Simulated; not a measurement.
# BaH2 and a variant

Base: a COD entry, its atoms then relaxed with PBE in this cell.

```yaml
crystal:
  lattice:
    - [6.79200, 0.00000, 0.00000]
    - [0.00000, 4.16800, 0.00000]
    - [0.00000, 0.00000, 7.85800]
  atoms:
    - { symbol: Ba, position: [0.26059, 0.25000, 0.88818] }
    - { symbol: Ba, position: [0.23941, 0.75000, 0.38818] }
    - { symbol: Ba, position: [0.76059, 0.25000, 0.61182] }
    - { symbol: Ba, position: [0.73941, 0.75000, 0.11182] }
    - { symbol: H, position: [0.02794, 0.25000, 0.18119] }
    - { symbol: H, position: [0.47206, 0.75000, 0.68119] }
    - { symbol: H, position: [0.52794, 0.25000, 0.31881] }
    - { symbol: H, position: [0.97206, 0.75000, 0.81881] }
    - { symbol: H, position: [0.64595, 0.25000, 0.92817] }
    - { symbol: H, position: [0.85405, 0.75000, 0.42817] }
    - { symbol: H, position: [0.14595, 0.25000, 0.57183] }
    - { symbol: H, position: [0.35405, 0.75000, 0.07183] }
```

Sites (sets of like atoms) are named by element and the number of their first atom in this list.

The numbers come from a DFT calculation (PBE, plane waves and PAW (field gradients read without the response of the frozen cores, which leaves them typically 4 to 6 % off), scalar-relativistic, 420 eV cutoff, Γ-centred 4×7×4 k-points, Fermi–Dirac smearing 0.02 eV).

Gradients in 10²¹ V/m²:

```
site   atoms  V_zz base  η base  V_zz variant  η variant
 Ba1    1, 4       5.01    0.80          5.16       0.82
 Ba2    2, 3       5.01    0.80          5.00       0.83
  H5    5, 8     -0.026    0.38         0.035       0.91
  H6    6, 7     -0.026    0.38        -0.020       0.23
  H9   9, 12      0.056    0.56         0.051       0.62
 H10  10, 11      0.056    0.56         0.064       0.55
```

(1) Which change was made?
A. atom 4 (Ba) moved by 0.05 Å along (0.000, 0.000, 0.050) Å
B. equal xy, yz and zx engineering shear strains of -2 %, ions at fixed fractional positions
C. volume scaled by 1.04, ions at fixed fractional positions
D. x and y stretched by 3 %, ions at fixed fractional positions

Results:

(1) B. It leaves 6 symmetry-distinct sites where the base has 3, which no other option does. The largest change of V_zz along a kept axis is on Ba1, from 5.01 to 5.16. In per cent, |V_zz| changes by 0 to +3 on Ba (all sites that start above 0.5). On H5 the largest principal value lies along another axis in the second run, so the two V_zz can't be compared directly.

Without spin–orbit coupling (the program notes it for Ba) the gradients can shift by some per cent, and by up to a factor of two, as the program warns.

Timing: 5 timed runs behind this (inputs of 12 atoms) took 10 to 37 s of wall time each (median 16 s), on one thread of AMD EPYC 9R14 (Zen 4). Launch command: `dft run input.yaml --threads 1 --pin off --max-ram 3072MiB --backend cpu --events-out ev --progress --plain --runs-dir out`. The hosts were shared, so the times are rough. The program was a development build.
